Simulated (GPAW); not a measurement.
Write an ASE script for GPAW 26.7.0 that does the following.

| Quantity | Value |
| --- | --- |
| Task | Fermi surface |
| Functional | PBE |
| Potentials or basis | GPAW PAW data sets (gpaw-data 1.2.1) |
| Cutoff | 510 eV |
| Basis | pw |
| k mesh | 10 × 10 × 6 |
| Occupations | fermi-dirac, width 0.05 eV |
| Spin | no spin polarisation |
| Maxiter | 150 |
| Fermi k mesh | 16 × 16 × 10 |

The structure of MoW lies in POSCAR:

```
MoW
1.0
    1.5792827000     -2.2342993900      0.0000000000
    1.5792827000      2.2342993900      0.0000000000
    0.0000000000      0.0000000000      4.4865940400
W Mo
1 1
Direct
    0.5000000000      0.5000000000      0.5000000000
    0.0000000000      0.0000000000      0.0000000000
```

The cell comes from a database or a generator and needn't be the stable form of this composition.

One way to write it, as run:

run.py

```python
import json
import numpy as np
from ase.dft.bandgap import bandgap
from ase.io import read, write
from ase.units import GPa
from gpaw import GPAW, PW

atoms = read('POSCAR')

calc = GPAW(mode=PW(510),
            xc='PBE',
            kpts={'size': (10, 10, 6), 'gamma': True},
            occupations={'name': 'fermi-dirac', 'width': 0.05},
            nbands=27,
            convergence={'density': 1e-05, 'energy': 1e-05},
            maxiter=150,
            txt='gpaw.txt')
atoms.calc = calc
energy = atoms.get_potential_energy()
forces = atoms.get_forces()
stress = atoms.get_stress()
calc.write('gs.gpw')
write('result.traj', atoms)
print(f'Energy: {energy:.6f} eV')
print('Forces (eV/A):')
print(forces.round(4))
print('Stress (GPa):', (stress / GPa).round(3))
print('Fermi level:', round(calc.get_fermi_level(), 4), 'eV')
print(f'Gap: {bandgap(calc)[0]:.4f} eV, direct: {bandgap(calc, direct=True)[0]:.4f} eV')

size = (16, 16, 10)
dense = calc.fixed_density(kpts={'size': size, 'gamma': True}, update_fermi_level=True,
                           convergence={'bands': 'CBM+2.0', 'eigenstates': 1e-7}, txt='dense.txt')
ef = dense.get_fermi_level()
index = np.round(dense.get_bz_k_points() * size).astype(int) % size
recip = 2 * np.pi * atoms.cell.reciprocal()
sheets = []
for s, e_kn in enumerate(dense.eigenvalues()):
    for n in range(e_kn.shape[1] - 2):
        if e_kn[:, n].min() < ef < e_kn[:, n].max():
            e = np.empty(size)
            e[tuple(index.T)] = e_kn[dense.get_bz_to_ibz_map(), n] - ef
            de = np.array([(np.roll(e, -1, c) - np.roll(e, 1, c)) * size[c] / 2 for c in range(3)])
            v = np.linalg.norm(np.einsum('vc,cxyz->vxyz', np.linalg.inv(recip), de), axis=0)
            w = np.exp(-(e / 0.1)**2) / (0.1 * np.pi**0.5)
            sheets.append({'spin': s, 'band': n, 'filled': (e < 0).mean(), 'dos': w.mean(), 'bottom': e.min(), 'top': e.max(),
                           'velocity': (w * v).sum() / w.sum() * 1.519267e5, 'slice': e[:, :, 0].round(3).tolist()})
            print(f'spin {s} band {n}: filled share {sheets[-1]["filled"]:.3f}, from {e.min():.3f} to {e.max():.3f} eV,',
                  f'{w.mean():.3f} states/eV, mean velocity {sheets[-1]["velocity"]:.3e} m/s')
print('Fermi level on the dense mesh:', round(ef, 4), 'eV,', len(sheets), 'sheets')
json.dump({'ef': ef, 'sheets': sheets}, open('fermi.json', 'w'))
```

Potentials or basis: GPAW PAW data sets (gpaw-data 1.2.1), pw.

Command:

```bash
$ OMP_NUM_THREADS=1 python run.py
```

It gave:

```yaml
Pressure: 2.2 GPa
Band_gap_on_the_k_mesh: none (metal or under the smearing width)
```

Caveat: the cutoff is short for stress and forces, so pressures can be off by a GPa or more.

Wall time 2.3 min on 1 thread of Arm Neoverse V1, with other jobs on the host, peak memory 0.46 GiB.
